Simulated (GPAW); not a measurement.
# Rh (Fm-3m) in GPAW: settings compared

One crystal, Rh, is run at these levels: BLYP, PBE; tasks: relaxation of cell and atoms, single point.

Everything below comes from runs of GPAW 26.7.0. Logs are shortened: lines on timing, memory, paths and dates and some standing lists are left out, and cuts for length are marked. The log counts tension as positive stress, the text compression.

### 1 The crystal as given

Symmetry: Fm-3m, No. 225, cubic system. The conventional cell has a = 3.796 Å, b = 3.796 Å, c = 3.796 Å, α = 90.00°, β = 90.00°, γ = 90.00°. Rh (site symmetry m-3m) is surrounded by 12 Rh at 2.68 Å.

### 2 Relaxation of cell and atoms, BLYP, target pressure 10 GPa, at which the enthalpy is minimised

The input, run.py:

```python
from ase.filters import FrechetCellFilter
from ase.io import read, write
from ase.optimize import FIRE
from ase.units import GPa
from gpaw import GPAW, PW, setup_paths

setup_paths.insert(0, '.')

atoms = read('Rh.xyz')

calc = GPAW(mode=PW(600),
            xc='BLYP',
            kpts={'size': (12, 12, 12), 'gamma': True},
            occupations={'name': 'fermi-dirac', 'width': 0.05},
            nbands=16,
            convergence={'density': 1e-05, 'forces': 0.0001},
            eigensolver='davidson',
            maxiter=150,
            txt='gpaw.txt')
atoms.calc = calc
opt = FIRE(FrechetCellFilter(atoms, scalar_pressure=10 * GPa), trajectory='relax.traj', logfile='-')
done = opt.run(fmax=0.01, steps=40)
calc.write('gs.gpw')
write('result.traj', atoms)
print('Converged:', done)
print('Cell:', atoms.cell.cellpar().round(4))
print('Volume:', round(atoms.get_volume(), 4))
print(atoms.get_scaled_positions().round(5))
```

The input, Rh.xyz:

```xyz
1
Lattice="0.0000000000 1.8978500000 1.8978500000 1.8978500000 0.0000000000 1.8978500000 1.8978500000 1.8978500000 0.0000000000" Properties=species:S:1:pos:R:3 pbc="T T T"
Rh     0.0000000000      0.0000000000      0.0000000000
```

Potentials or basis: PAW data sets generated in the run's folder for this functional, pw.

Command:

```sh
> gpaw-setup -f BLYP Rh
> OMP_NUM_THREADS=1 python run.py
```

gpaw.txt:

```text
__  _  _
 | _ |_)|_||  |
 |__||  | ||/\| - 26.7.0

Input parameters:
  mode=PW(ecut=600.0),
  convergence={'density': 1e-05, 'forces': 0.0001},
  eigensolver=Davidson(niter=2),
  kpts=MonkhorstPack(size=(12, 12, 12), gamma=True),
  maxiter=150,
  nbands=16,
  occupations=Occupations(name='fermi-dirac', width=0.05),
  xc=XC(name='BLYP')

Diagonalizing LCAO Hamiltonian
Converting LCAO to pw mode

       Rh

Atoms  # Å, Bohr magnetons
|   | symbol |        x |        y |        z |    initial magnetic moments |
|---|--------|----------|----------|----------|-----------------------------|
| 0 |     Rh | 0.000000 | 0.000000 | 0.000000 | ( 0.0000,  0.0000,  0.0000) |

Unit cell  # Å
| periodic |        x |        y |        z |  lengths |    angles |
|----------|----------|----------|----------|----------|-----------|
|      yes | 0.000000 | 1.897850 | 1.897850 | 2.683965 | 60.000000 |
|      yes | 1.897850 | 0.000000 | 1.897850 | 2.683965 | 60.000000 |
|      yes | 1.897850 | 1.897850 | 0.000000 | 2.683965 | 60.000000 |

Number of symmetries: 48
Symmetry operations  # r_c * U_cc + t_c -> r_c
|    | kind |            matrix            |
|----|------|------------------------------|
|  0 |  σ   |  1, 0, 0,  1, 0,-1,  1,-1, 0 |
|  1 |  C2  |  1, 0, 0,  1,-1, 0,  1, 0,-1 |
|  2 |  E   |  1, 0, 0,  0, 1, 0,  0, 0, 1 |
|  3 |  σ   |  1, 0, 0,  0, 0, 1,  0, 1, 0 |
|  4 |  C4  |  1, 0,-1,  1, 0, 0,  1,-1, 0 |
|  5 |  S6  |  1, 0,-1,  1,-1, 0,  1, 0, 0 |
|  6 |  σ   |  1, 0,-1,  0, 1,-1,  0, 0,-1 |
|  7 |  C3  |  1, 0,-1,  0, 0,-1,  0, 1,-1 |
|  8 |  S6  |  1,-1, 0,  1, 0, 0,  1, 0,-1 |
[... 149 lines left out ...]
SCF iterations
|iter     | |      energy | eigst |  dens |force |
|---------|-|-------------|-------|-------|------|
|iter:   1| |   -6.693531 | +0.02 |       |      |
|iter:   2| |   -6.590433 | -2.15 | -1.17 |      |
|iter:   3| |   -6.193110 | -2.13 | -1.22 |      |
|iter:   4| |   -6.181383 | -3.75 | -2.13 |      |
|iter:   5| |   -6.176459 | -3.77 | -2.47 |      |
|iter:   6| |   -6.176468c| -4.89 | -3.23 |      |
|iter:   7| |   -6.176461c| -5.84 | -3.87 |      |
|iter:   8| |   -6.176462c| -6.84 | -4.16 |      |
|iter:   9| |   -6.176462c| -7.65c| -5.41c|      |
|iter:  10| |   -6.176462c| -8.40c| -5.78c|-22.15c|
[... 42 lines left out ...]
Stress tensor  # eV/Ang^3
|         x |         y |         z |
|-----------|-----------|-----------|
| -0.138047 | -0.000000 | -0.000000 |
| -0.000000 | -0.138047 |  0.000000 |
| -0.000000 |  0.000000 | -0.138047 |

Forces  # eV/Ang
|        x |        y |        z |
|----------|----------|----------|
| -0.00000 | -0.00000 | -0.00000 |  # Rh   0

Interpolating wave functions to new cell

       Rh

Atoms  # Å, Bohr magnetons
[... 20 lines left out ...]
|  5 |  S6  |  1, 0,-1,  1,-1, 0,  1, 0, 0 |
|  6 |  σ   |  1, 0,-1,  0, 1,-1,  0, 0,-1 |
|  7 |  C3  |  1, 0,-1,  0, 0,-1,  0, 1,-1 |
|  8 |  S6  |  1,-1, 0,  1, 0, 0,  1, 0,-1 |
[... 694 lines left out ...]
Stress tensor  # eV/Ang^3
|         x |         y |         z |
|-----------|-----------|-----------|
| -0.026664 |  0.000000 | -0.000000 |
|  0.000000 | -0.026664 | -0.000000 |
| -0.000000 | -0.000000 | -0.026664 |

Forces  # eV/Ang
|       x |       y |        z |
|---------|---------|----------|
| 0.00000 | 0.00000 | -0.00000 |  # Rh   0

Interpolating wave functions to new cell

       Rh
[... 229 lines left out ...]
Stress tensor  # eV/Ang^3
|         x |         y |         z |
|-----------|-----------|-----------|
| -0.039386 |  0.000000 | -0.000000 |
|  0.000000 | -0.039386 | -0.000000 |
| -0.000000 | -0.000000 | -0.039386 |

Forces  # eV/Ang
|       x |       y |       z |
|---------|---------|---------|
| 0.00000 | 0.00000 | 0.00000 |  # Rh   0

Interpolating wave functions to new cell

       Rh
[... 229 lines left out ...]
Stress tensor  # eV/Ang^3
|         x |         y |         z |
|-----------|-----------|-----------|
| -0.056652 |  0.000000 | -0.000000 |
|  0.000000 | -0.056652 | -0.000000 |
| -0.000000 | -0.000000 | -0.056652 |

Forces  # eV/Ang
|        x |       y |       z |
|----------|---------|---------|
| -0.00000 | 0.00000 | 0.00000 |  # Rh   0

Interpolating wave functions to new cell

       Rh
[... 245 lines left out ...]
Atoms  # Å, Bohr magnetons
|   | symbol |         x |         y |         z |    initial magnetic moments |
|---|--------|-----------|-----------|-----------|-----------------------------|
| 0 |     Rh | -0.000000 | -0.000000 | -0.000000 | ( 0.0000,  0.0000,  0.0000) |

Unit cell  # Å
| periodic |         x |        y |         z |  lengths |    angles |
|----------|-----------|----------|-----------|----------|-----------|
|      yes | -0.000000 | 1.919497 |  1.919497 | 2.714578 | 60.000000 |
|      yes |  1.919497 | 0.000000 |  1.919497 | 2.714578 | 60.000000 |
|      yes |  1.919497 | 1.919497 | -0.000000 | 2.714578 | 60.000000 |

Number of symmetries: 48
Symmetry operations  # r_c * U_cc + t_c -> r_c
|    | kind |            matrix            |
|----|------|------------------------------|
|  0 |  σ   |  1, 0, 0,  1, 0,-1,  1,-1, 0 |
|  1 |  C2  |  1, 0, 0,  1,-1, 0,  1, 0,-1 |
|  2 |  E   |  1, 0, 0,  0, 1, 0,  0, 0, 1 |
|  3 |  σ   |  1, 0, 0,  0, 0, 1,  0, 1, 0 |
|  4 |  C4  |  1, 0,-1,  1, 0, 0,  1,-1, 0 |
|  5 |  S6  |  1, 0,-1,  1,-1, 0,  1, 0, 0 |
|  6 |  σ   |  1, 0,-1,  0, 1,-1,  0, 0,-1 |
|  7 |  C3  |  1, 0,-1,  0, 0,-1,  0, 1,-1 |
|  8 |  S6  |  1,-1, 0,  1, 0, 0,  1, 0,-1 |
[... 149 lines left out ...]
SCF iterations
|iter     | |      energy | eigst |  dens |force |
|---------|-|-------------|-------|-------|------|
|iter:   1| |   -6.226320 |       |       |      |
|iter:   2| |   -6.226319 | -7.64c| -3.64 |      |
|iter:   3| |   -6.226323c| -7.28 | -3.70 |      |
|iter:   4| |   -6.226323c| -8.20c| -4.53 |      |
|iter:   5| |   -6.226323c| -8.00c| -4.78 |      |
|iter:   6| |   -6.226323c| -9.02c| -5.75c|      |
|iter:   7| |   -6.226323c| -9.80c| -5.97c|-23.89c|
[... 42 lines left out ...]
Stress tensor  # eV/Ang^3
|         x |         y |         z |
|-----------|-----------|-----------|
| -0.075341 | -0.000000 | -0.000000 |
| -0.000000 | -0.075341 | -0.000000 |
| -0.000000 | -0.000000 | -0.075341 |

Forces  # eV/Ang
|       x |       y |        z |
|---------|---------|----------|
| 0.00000 | 0.00000 | -0.00000 |  # Rh   0

Interpolating wave functions to new cell

       Rh
[... 1195 lines left out ...]
Stress tensor  # eV/Ang^3
|         x |         y |         z |
|-----------|-----------|-----------|
| -0.065127 | -0.000000 | -0.000000 |
| -0.000000 | -0.065127 |  0.000000 |
| -0.000000 |  0.000000 | -0.065127 |

Forces  # eV/Ang
|        x |        y |       z |
|----------|----------|---------|
| -0.00000 | -0.00000 | 0.00000 |  # Rh   0

Interpolating wave functions to new cell

       Rh
[... 227 lines left out ...]
Stress tensor  # eV/Ang^3
|         x |         y |         z |
|-----------|-----------|-----------|
| -0.062333 |  0.000000 | -0.000000 |
|  0.000000 | -0.062333 | -0.000000 |
| -0.000000 | -0.000000 | -0.062333 |

Forces  # eV/Ang
|        x |        y |       z |
|----------|----------|---------|
| -0.00000 | -0.00000 | 0.00000 |  # Rh   0

# Writing to gs.gpw (mode='')
```

stdout:

```text
Step          Energy          fmax
FIRE:    0       -5.327763        1.034004
FIRE:    1       -5.347763        0.254641
FIRE:    2       -5.340587        0.622103
FIRE:    3       -5.343219        0.521599
FIRE:    4       -5.346843        0.333116
FIRE:    5       -5.349074        0.082451
FIRE:    6       -5.348376        0.191348
FIRE:    7       -5.348444        0.182836
FIRE:    8       -5.348573        0.166162
FIRE:    9       -5.348736        0.142145
FIRE:   10       -5.348902        0.111905
FIRE:   11       -5.349057        0.076858
FIRE:   12       -5.349163        0.038591
FIRE:   13       -5.349203        0.001170
Converged: True
Cell: [ 2.7217  2.7217  2.7217 60.     60.     60.    ]
Volume: 14.2557
[[0. 0. 0.]]
```

Run time: 76 s. Hardware: 1 thread of Arm Neoverse V2, shared host; peak memory 0.23 GiB.

What came out:

- Free energy: -6.2390 eV
- Relaxed volume: 14.26 Å³/atom
- Relaxed cell: a = 2.722 Å, b = 2.722 Å, c = 2.722 Å, α = 60.00°, β = 60.00°, γ = 60.00°
- Space group after relaxing (to 0.05 Å): Fm-3m (No. 225)
- Energy change on relaxing (the enthalpy is what falls): -57.5 meV/atom
- Ionic steps: 14
- Pressure after relaxing: 10.0 GPa
- Band gap on the k mesh: none (metal or under the smearing width)

The path:
```csv
step,energy change (eV),largest force (eV/Å),pressure (GPa),volume (Å³)
1,0.0000,0.0000,22.12,13.67
2,-0.0466,0.0000,12.89,14.10
3,-0.0737,0.0000,3.20,14.66
4,-0.0721,0.0000,4.27,14.59
5,-0.0680,0.0000,6.31,14.47
6,-0.0604,0.0000,9.08,14.31
7,-0.0495,0.0000,12.17,14.14
8,-0.0499,0.0000,12.07,14.14
9,-0.0506,0.0000,11.88,14.15
10,-0.0517,0.0000,11.61,14.17
11,-0.0529,0.0000,11.26,14.19
12,-0.0544,0.0000,10.87,14.21
13,-0.0559,0.0000,10.43,14.23
14,-0.0575,0.0000,9.99,14.26
```

Final structure:
```yaml
crystal:
  lattice:
    - [0.00000, 1.92451, 1.92451]
    - [1.92451, 0.00000, 1.92451]
    - [1.92451, 1.92451, 0.00000]
  atoms:
    - { symbol: Rh, position: [0.00000, 0.00000, 0.00000] }
```

Levels at points of the mesh, in eV from the Fermi level:
```tsv
k point	band 4	band 5	band 6	band 7	band 8	band 9	band 10	band 11
(0.00, 0.00, 0.00)	-7.51	-2.93	-2.93	-2.93	-0.99	-0.99	16.59	21.95
(0.50, 0.50, 0.00)	-5.90	-5.57	0.46	0.90	0.90	3.43	11.87	13.50
(0.50, 0.50, 0.50)	-5.75	-3.00	-3.00	0.50	0.50	1.05	8.29	16.06
```

Caveat: the real-space grid changes only in steps as the cell moves.

### 3 Single point, PBE

The input, run.py:

```python
from ase.dft.bandgap import bandgap
from ase.io import read, write
from ase.units import GPa
from gpaw import GPAW, PW

atoms = read('Rh.xyz')

calc = GPAW(mode=PW(600),
            xc='PBE',
            kpts={'size': (12, 12, 12), 'gamma': True},
            occupations={'name': 'methfessel-paxton', 'order': 0, 'width': 0.012},
            nbands=16,
            convergence={'density': 1e-05, 'energy': 1e-05},
            maxiter=150,
            txt='gpaw.txt')
atoms.calc = calc
energy = atoms.get_potential_energy()
forces = atoms.get_forces()
stress = atoms.get_stress()
calc.write('gs.gpw')
write('result.traj', atoms)
print(f'Energy: {energy:.6f} eV')
print('Forces (eV/A):')
print(forces.round(4))
print('Stress (GPa):', (stress / GPa).round(3))
print('Fermi level:', round(calc.get_fermi_level(), 4), 'eV')
print(f'Gap: {bandgap(calc)[0]:.4f} eV, direct: {bandgap(calc, direct=True)[0]:.4f} eV')
```

Rh.xyz is that of step 2.

Potentials or basis: GPAW PAW data sets (gpaw-data 1.2.1), pw.

Command:

```sh
> OMP_NUM_THREADS=1 python run.py
```

gpaw.txt:

```text
__  _  _
 | _ |_)|_||  |
 |__||  | ||/\| - 26.7.0

Input parameters:
  mode=PW(ecut=600.0),
  convergence={'density': 1e-05, 'energy': 1e-05},
  kpts=MonkhorstPack(size=(12, 12, 12), gamma=True),
  maxiter=150,
  nbands=16,
  occupations=Occupations(name='methfessel-paxton', order=0, width=0.012),
  xc=XC(name='PBE')

Diagonalizing LCAO Hamiltonian
Converting LCAO to pw mode

       Rh

Atoms  # Å, Bohr magnetons
|   | symbol |        x |        y |        z |    initial magnetic moments |
|---|--------|----------|----------|----------|-----------------------------|
| 0 |     Rh | 0.000000 | 0.000000 | 0.000000 | ( 0.0000,  0.0000,  0.0000) |

Unit cell  # Å
| periodic |        x |        y |        z |  lengths |    angles |
|----------|----------|----------|----------|----------|-----------|
|      yes | 0.000000 | 1.897850 | 1.897850 | 2.683965 | 60.000000 |
|      yes | 1.897850 | 0.000000 | 1.897850 | 2.683965 | 60.000000 |
|      yes | 1.897850 | 1.897850 | 0.000000 | 2.683965 | 60.000000 |
[... 170 lines left out ...]
|iter:   6| |   -7.306297 | -6.29 | -3.56 |
|iter:   7| |   -7.306296c| -6.57 | -3.79 |
|iter:   8| |   -7.306296c| -7.54c| -4.99 |
|iter:   9| |   -7.306296c| -8.12c| -5.60c|

Converged in 9 steps
Energy contributions relative to reference atoms: (reference = -130134.647000)

Energy contributions:
  Kinetic:          -2.399322
  Coulomb:           0.045808
  Zero:             -0.056846
  External:          0.000000
  Xc:               -4.895853
  Entropy:          -0.000164
  Spinorbit:         0.000000
  ----------------------------
  Free energy:      -7.306378
  Extrapolated:     -7.306296

dipole moment: (-11.479941, -11.479941, -11.479941)  # |e|*Ang

Fermi level: 11.997
Eigenvalues  # (at kpt = [-0.000, -0.000, -0.000])
| band index |      eig [eV] | occ [0-2] |
|------------|---------------|-----------|
|          0 |       -34.469 |     2.000 |
|          1 |       -34.469 |     2.000 |
|          2 |       -34.469 |     2.000 |
|          3 |         3.953 |     2.000 |
|          4 |         8.829 |     2.000 |
|          5 |         8.829 |     2.000 |
[... 8 lines left out ...]
|         14 |        44.102 |     0.000 |
|         15 |        44.102 |     0.000 |

No gap
No difference between direct/indirect transitions

Forces  # eV/Ang
|        x |        y |       z |
|----------|----------|---------|
| -0.00000 | -0.00000 | 0.00000 |  # Rh   0

Stress tensor  # eV/Ang^3
|         x |         y |         z |
|-----------|-----------|-----------|
| -0.057413 | -0.000000 |  0.000000 |
| -0.000000 | -0.057413 |  0.000000 |
|  0.000000 |  0.000000 | -0.057413 |

# Writing to gs.gpw (mode='')
```

Wall time 7.9 s (1 thread of Arm Neoverse V2, shared host); peak memory 0.14 GiB.

Results:

| Property | Result |
| --- | --- |
| Free energy | -7.3064 eV |
| Pressure | 9.2 GPa |
| Band gap on the k mesh | none (metal or under the smearing width) |

[end of part 1 of 2]
